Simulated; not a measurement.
## AlGaN₂ (P3m1) at 3 levels of theory

One geometry, relaxed with PBE; plane waves with PAW potentials, scalar-relativistic. No spin polarisation. Gaps are the least over mesh and band path; pressure is positive in compression, and isn't given for hybrids.

```cif
data_structure
_symmetry_space_group_name_H-M 'P3m1'
_symmetry_Int_Tables_number 156
_cell_length_a 3.1722
_cell_length_b 3.1722
_cell_length_c 5.1428
_cell_angle_alpha 90.000
_cell_angle_beta 90.000
_cell_angle_gamma 120.000
_cell_volume 44.82
loop_
_atom_site_label
_atom_site_type_symbol
_atom_site_symmetry_multiplicity
_atom_site_Wyckoff_symbol
_atom_site_fract_x
_atom_site_fract_y
_atom_site_fract_z
_atom_site_occupancy
Al1 Al 1 a 0.00000 0.00000 0.99928 1
Ga1 Ga 1 c 0.66667 0.33333 0.49725 1
N1 N 1 c 0.66667 0.33333 0.11169 1
N2 N 1 a 0.00000 0.00000 0.62818 1
```

```tsv
level	cutoff (eV)	k mesh	gap (eV)	pressure (GPa)
PBE	420	12×12×6	2.69	0.0
HSE06	420	6×6×4	3.98	-
PBEsol	420	12×12×6	2.63	-4.7
```

It was relaxed from a Materials Project cell.

Wall times with 4 atoms in the input, where recorded: PBE cell relaxation, 15 s; PBE single point, 46 s; PBEsol single point, 47 s; HSE06 single point, 3.7 min. They ran on one thread of Intel Xeon 6975P-C (Granite Rapids). Each time covers all that its run computed. The hosts were shared, and the program was a development build.
